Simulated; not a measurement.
Input and command of a calculation (plane waves; scalar-relativistic PAW potentials unless the input names others):

```yaml
crystal:
  lattice:
    - [4.9878176015, -2.8681171652, 0.0]
    - [4.9878176015, 2.8681171652, 0.0]
    - [0.0, 0.0, 5.3166263799]
  atoms:
    - { symbol: Al, position: [0.3399013077, 0.6600986923, 0.9891252493] }
    - { symbol: Al, position: [0.6600986923, 0.3399013077, 0.4891252493] }
    - { symbol: In, position: [0.9867268797, 0.3366864211, 0.986677591] }
    - { symbol: In, position: [0.6633135789, 0.0132731203, 0.986677591] }
    - { symbol: In, position: [0.0132731203, 0.6633135789, 0.486677591] }
    - { symbol: In, position: [0.3366864211, 0.9867268797, 0.486677591] }
    - { symbol: "N", position: [0.9714533082, 0.3318485288, 0.3858687096] }
    - { symbol: "N", position: [0.6681514712, 0.0285466918, 0.3858687096] }
    - { symbol: "N", position: [0.0285466918, 0.6681514712, 0.8858687096] }
    - { symbol: "N", position: [0.3318485288, 0.9714533082, 0.8858687096] }
    - { symbol: "N", position: [0.3685352942, 0.6314647058, 0.3377821498] }
    - { symbol: "N", position: [0.6314647058, 0.3685352942, 0.8377821498] }
basis:
  ecutwfc: 420
kpoints:
  mp_grid: { grid: [6, 6, 6] }
hamiltonian:
  xc: pbesol
scf:
  occupations: { method: gaussian, width: 2.0 }
  max_iter: 50
output:
  forces: true
  eigenvalues: true
  stress: true
```

```bash
dft run input.yaml --threads 2 --pin off --max-ram 5120MiB --backend cpu --events-out ev --progress --plain --runs-dir out
```

Abridged log:
```
band count auto-derived: 68 (N_el = 88.0; filled up to band 44; 56 by the electrons, moments and atoms)
Pseudopotentials: kind: paw
Pseudopotential: Al, paw, valence charge 3, recommended cutoff 420 eV (normal)
Pseudopotential: In, paw, valence charge 13, recommended cutoff 420 eV (normal)
Pseudopotential: N, paw, valence charge 5, recommended cutoff 420 eV (normal)
Functional definition: PBEsol
Crystal: 12 atoms, lattice volume = 152.116 Å³
Basis set: ecut = 420 eV, 2981 PW (Γ), exchange–correlation on 80×80×72 points (8 copies of the dense FFT grid, shifted against one another)
Bands: 68, of which v1, the nominal top of the filled ones, is band 44 counted from 1 (43 counted from 0)
Symmetry: 4 space group operations
Space group: Cmc21 (ITA 36), of the structure as read, at distance tolerance 5.3e-5 Å
k-points: 52 of 216 (time reversal used)
Initial density: superposition of atomic densities (neutral atoms: chi_scale 0, normalization atom), corrected by the library's trained network
Initial wavefunctions: pseudopotential atomic-orbital guess
Functional: x = pbesol(κ = 0.804, μ = 0.12345679), c = pbesol(β = 0.046)
SCF iter   1: F=—  HF=-25427.597880 eV  |F-HF|=—  |Δ(HF+E_count)|=         —  Δρ=1.56e-2  dr2=4.39e-1  ethr=1.77e-3  ⟨swp⟩=7.0  Hψ=16205  notcnv=0
SCF iter   2: F=—  HF=-25427.512322 eV  |F-HF|=—  |Δ(HF+E_count)|=   8.56e-2  Δρ=8.16e-3  dr2=1.38e-1  ethr=4.99e-4  ⟨swp⟩=1.0  Hψ=4108  notcnv=0
SCF iter   3: F=—  HF=-25427.476850 eV  |F-HF|=—  |Δ(HF+E_count)|=   3.55e-2  Δρ=1.35e-3  dr2=3.65e-3  ethr=1.57e-4  ⟨swp⟩=2.1  Hψ=4236  notcnv=0
SCF iter   4: F=—  HF=-25427.476419 eV  |F-HF|=—  |Δ(HF+E_count)|=   4.30e-4  Δρ=3.34e-4  dr2=3.59e-4  ethr=4.15e-6  ⟨swp⟩=2.3  Hψ=4245  notcnv=0
SCF iter   5: F=—  HF=-25427.476401 eV  |F-HF|=—  |Δ(HF+E_count)|=   1.84e-5  Δρ=1.10e-4  dr2=4.12e-5  ethr=4.07e-7  ⟨swp⟩=2.2  Hψ=4885  notcnv=0
SCF iter   6: F=—  HF=-25427.476442 eV  |F-HF|=—  |Δ(HF+E_count)|=   4.13e-5  Δρ=3.12e-5  dr2=3.66e-6  ethr=4.68e-8  ⟨swp⟩=2.7  Hψ=5841  notcnv=0
SCF iter   7: F=—  HF=-25427.476441 eV  |F-HF|=—  |Δ(HF+E_count)|=   8.73e-7  Δρ=1.05e-5  dr2=3.02e-7  ethr=4.16e-9  ⟨swp⟩=2.7  Hψ=5490  notcnv=0
SCF iter   8: F=-25427.476441 eV  HF=-25427.476441 eV  |F-HF|=2.04e-8  |Δ(HF+E_count)|=   2.69e-8  Δρ=3.01e-6  dr2=3.26e-8  ethr=1.14e-10  ⟨swp⟩=6.2  Hψ=12496  notcnv=0
SCF 1 converged in 8 iterations: F = -25427.476441 eV  dr2 = 3.26e-8
SCF converged after 8 iterations
Free energy (F): -25427.476441 eV
Harris-Foulkes:  -25427.476441 eV  (|F-HF|=2.04e-8)
Internal energy: -25425.134176 eV  (E = F + TS)
E sigma→0 (E₀):  -25426.305309 eV
Entropy (-TS):   -2.342265 eV (-195.189 meV/atom)
Fermi energy:    11.612526 eV
--- Forces (eV/Å), atoms counted from 1 ---
  atom   1  Al     0.00000000    -0.01646807     0.01750671
  atom   2  Al     0.00000000     0.01646807     0.01750671
  atom   3  In     0.01191057    -0.00917864     0.01229449
  atom   4  In    -0.01191057    -0.00917864     0.01229449
  atom   5  In    -0.01191057     0.00917864     0.01229449
  atom   6  In     0.01191057     0.00917864     0.01229449
  atom   7  N     -0.09581952     0.05809010     0.03802818
  atom   8  N      0.09581952     0.05809010     0.03802818
  atom   9  N      0.09581952    -0.05809010     0.03802818
  atom  10  N     -0.09581952    -0.05809010     0.03802818
  atom  11  N      0.00000000    -0.13303173    -0.11815861
  atom  12  N      0.00000000     0.13303173    -0.11815861
--- Stress (GPa, compression-positive) ---
       14.163948       0.000000       0.000000
        0.000000      14.037612       0.000000
        0.000000       0.000000      14.138363
  P = ⅓ Tr σ = 14.1133 GPa (141.133 kbar)
```

**Question.** What should be changed?

**Answer.** The fault is a smearing of electronvolts (scf.occupations: {"method": "gaussian", "width": 0.02} → {"method": "gaussian", "width": 2.0}, the first being the value of the sound run). Setting it back cures it. The run converged all the same, with an energy at zero smearing 52.22 meV/atom above the reference's, pressure 14.11 GPa, largest force 0.178 eV/Å, no gap on the mesh, so convergence alone doesn't show that an input is right. A reference run on usual settings, whose relaxation ended at this geometry, converged, and the end of its own relaxation has pressure 12.02 GPa, largest force 0.004 eV/Å, gap on the mesh 1.23 eV (its cell was held, or driven to that pressure on purpose).

Time: 24 s on 2 threads of Arm Neoverse V2, with other jobs on the host, peak memory 0.67 GiB.